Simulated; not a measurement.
A plane-wave DFT run (scalar-relativistic PAW potentials unless the input names others): input and command.

```yaml
crystal:
  lattice:
    - [1.5838234698, 0.9144209066, 3.457370625]
    - [-1.5838234698, 0.9144209066, 3.457370625]
    - [0.0, -1.8288418132, 3.457370625]
  atoms:
    - { symbol: Mg, position: [0.0101092721, -0.0016959024, -0.0039108484] }
    - { symbol: O, position: [0.4209900594, 0.4384477121, 0.4242706391] }
    - { symbol: O, position: [0.5689006685, 0.5632481904, 0.5796402092] }
kpoints:
  mp_grid: { grid: [12, 12, 12] }
hamiltonian:
  xc: pbesol
  pseudopotentials: { kind: paw, source: dft }
scf:
  occupations: { method: gaussian, width: 0.05 }
output:
  forces: true
  eigenvalues: true
  stress: true
```

```bash
dft run input.yaml --threads 1 --pin off --max-ram 2560MiB --backend cpu --events-out ev --progress --plain --runs-dir out
```

Abridged log:
```
Basis set: ecut = 930 eV, 1937 PW (Γ), exchange–correlation on 90×90×90 points (8 copies of the dense FFT grid, shifted against one another)
Bands: 15, of which v1, the nominal top of the filled ones, is band 11 counted from 1 (10 counted from 0)
Symmetry: 1 space group operations
k-points: 868 of 1728 (time reversal used)
SCF iter   1: F=—  HF=-3035.383856 eV  |F-HF|=—  |Δ(HF+E_count)|=         —  Δρ=1.49e-1  dr2=3.81e0  ethr=3.10e-3  ⟨swp⟩=6.1  Hψ=70826  notcnv=0
SCF iter   2: F=—  HF=-3033.799247 eV  |F-HF|=—  |Δ(HF+E_count)|=    1.58e0  Δρ=5.84e-2  dr2=3.35e-1  ethr=3.10e-3  ⟨swp⟩=3.0  Hψ=36453  notcnv=0
SCF iter   3: F=—  HF=-3033.700874 eV  |F-HF|=—  |Δ(HF+E_count)|=   9.84e-2  Δρ=1.70e-2  dr2=2.61e-2  ethr=1.52e-3  ⟨swp⟩=3.1  Hψ=23541  notcnv=0
SCF iter   4: F=—  HF=-3033.696932 eV  |F-HF|=—  |Δ(HF+E_count)|=   3.94e-3  Δρ=1.50e-3  dr2=3.96e-4  ethr=1.19e-4  ⟨swp⟩=2.9  Hψ=26624  notcnv=0
SCF iter   5: F=—  HF=-3033.696992 eV  |F-HF|=—  |Δ(HF+E_count)|=   6.04e-5  Δρ=3.49e-4  dr2=1.66e-5  ethr=1.80e-6  ⟨swp⟩=2.6  Hψ=22449  notcnv=0
SCF iter   6: F=—  HF=-3033.697063 eV  |F-HF|=—  |Δ(HF+E_count)|=   7.04e-5  Δρ=2.42e-5  dr2=4.75e-8  ethr=4.55e-10  ⟨swp⟩=6.0  Hψ=83526  notcnv=0
SCF iter   7: F=-3033.697063 eV  HF=-3033.697063 eV  |F-HF|=6.34e-10  |Δ(HF+E_count)|=   4.73e-8  Δρ=5.62e-6  dr2=5.84e-9  ethr=2.16e-10  ⟨swp⟩=3.0  Hψ=46828  notcnv=0
SCF 1 converged in 7 iterations: F = -3033.697063 eV  dr2 = 5.84e-9
SCF converged after 7 iterations
Free energy (F): -3033.697063 eV
Harris-Foulkes:  -3033.697063 eV  (|F-HF|=6.34e-10)
Internal energy: -3033.697063 eV  (E = F + TS)
E sigma→0 (E₀):  -3033.697063 eV
Fermi energy:    7.922080 eV
--- Forces (eV/Å), atoms counted from 1 ---
  atom   1  Mg    -0.25650356    -0.15244658    -0.17200141
  atom   2  O      0.24223973    -0.02107198     0.36805032
  atom   3  O      0.01427362     0.17352465    -0.19604495
--- Stress (GPa, compression-positive) ---
        1.267662      -0.889176       0.578885
       -0.889176      -0.149141      -0.490202
        0.578885      -0.490202      -1.495915
  P = ⅓ Tr σ = -0.1258 GPa (-1.258 kbar)
```

Apart from outputs and empty bands, the input differs from a reference run on usual settings in hamiltonian.pseudopotentials: not typed → {"kind": "paw", "source": "dft"}; basis.ecutwfc: 420 → not typed. The reference, at the same geometry (not necessarily relaxed), gave pressure -0.19 GPa, largest force 0.452 eV/Å, gap on the mesh 2.33 eV. This run converged in 7 SCF iterations (reference: 6) with a total energy on another zero, pressure -0.13 GPa, largest force 0.441 eV/Å, gap on the mesh 2.34 eV.

The run took 58 s on 1 thread of Intel(R) Xeon(R) 6975P-C (Granite Rapids) (shared host), peak memory 1.5 GiB.